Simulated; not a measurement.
# How far is PAW off for BaFeO₃?

```yaml
crystal:
  lattice:
    - [4.02000, 0.00000, 0.00000]
    - [0.00000, 4.02000, 0.00000]
    - [0.00000, 0.00000, 4.02000]
  atoms:
    - { symbol: Ba, position: [0.00000, 0.00000, 0.00000] }
    - { symbol: Fe, position: [0.50000, 0.50000, 0.50000] }
    - { symbol: O, position: [0.50000, 0.50000, 0.00000] }
    - { symbol: O, position: [0.00000, 0.50000, 0.50000] }
    - { symbol: O, position: [0.50000, 0.00000, 0.50000] }
```

Atoms are numbered in the order listed.

The cell comes from COD entry 4124844, which wasn't checked; take it as a given geometry. It differs from other determinations.

Semilocal functionals without U often leave such compounds metallic or with too small a gap, and the real magnetic order may differ.

The magnetic state is the one reached from the start moments; no search over orders was made, so it needn't be the ground state.

No spin–orbit coupling, which matters for the heavy atoms here.

Levels of theory: DFT, PBE, PAW with the program's default frozen-core files, scalar-relativistic; DFT, PBE, all-electron PAW with datasets made for the crystal, scalar-relativistic; DFT, PBE, all-electron LAPW, scalar-relativistic.

For PAW: a Γ-centred 7×7×7 k mesh, Fermi–Dirac smearing of 0.03 eV, cutoff 420 eV, spin-polarised from start moments Fe2 3 μB. The crystal-made all-electron datasets (AE datasets) take a cutoff of 540 eV at this cell. LAPW targets a basis error of 0.5 meV/atom. The runs share mesh, smearing and spin set-up. Plane-wave (PAW) pressures include the program's estimate of the Pulay term.

Stress and pressure are positive in compression.

Spin–orbit coupling is left out, which moves gradients at and beside heavy atoms by some per cent and at worst by a factor of two.

In a metal, gradients converge slowly with the k mesh: the values move by tens of per cent from one mesh to another, at times in sign, so only the comparison on one mesh counts.

Levels count from the Fermi level.

```csv
quantity,PAW,AE datasets,LAPW
pressure (GPa),-5.91,-5.90,-5.90
moment of the cell (μB),3.870,3.871,3.871
highest filled spin-up level at M (eV),-0.772,-0.773,-0.773
lowest empty spin-up level at M (eV),1.962,1.963,1.963
highest filled spin-up level at Γ (eV),-0.839,-0.840,-0.840
lowest empty spin-up level at Γ (eV),4.846,4.844,4.844
highest filled spin-up level at X (eV),-0.116,-0.118,-0.118
lowest empty spin-up level at X (eV),6.698,6.696,6.696
field gradient Vzz at O3 (10²¹ V/m²),?,?,–
```

(1) What belongs in the row "field gradient Vzz at O3 (10²¹ V/m²)", column "AE datasets"?

(2) Fill in "PAW" for the row "field gradient Vzz at O3 (10²¹ V/m²)".

Answers

(1) 11.88.

(2) 12.01.

Cost: 3 timed runs behind this (inputs of 5 atoms) took 36 to 75 s of wall time each, on 2 threads (processor not recorded). The program was a development build.
